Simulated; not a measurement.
I:

```
I
1.0
     0.00000    2.36560    3.90984
     2.19225    0.00000    3.90984
     2.19225    2.36560    0.00000
I
1
Cartesian
  0.0000 0.0000 0.0000
```

Base run:

* Program: an electronic-structure code
* Functional: PBEsol
* Potentials or basis: all-electron LAPW, scalar-relativistic
* Cutoff: 161 eV
* Density cutoff: 644 eV
* Basis error allowed: 0.001 eV/atom
* k mesh: 9 × 9 × 9
* Occupations: fermi-dirac, width 0.05 eV
* Spin: no spin polarisation

Its results: pressure -1.4 GPa.

Q: The run is repeated on the same cell with these changes: functional from PBEsol to r2SCAN. What comes out?

A: Pressure 0.0 GPa.

Caveats: an odd number of electrons without spin polarisation forces a metal; a magnetic or distorted state may lie lower.

Not every run made on this cell is shown here.

Time and hardware: of two timed runs behind this, the shorter took 8.1 s of wall time and the longer 8.5 s, on one thread of AMD EPYC 7R43 (Zen 3) or Intel Xeon Platinum 8488C (Sapphire Rapids). Shared hosts; development build.
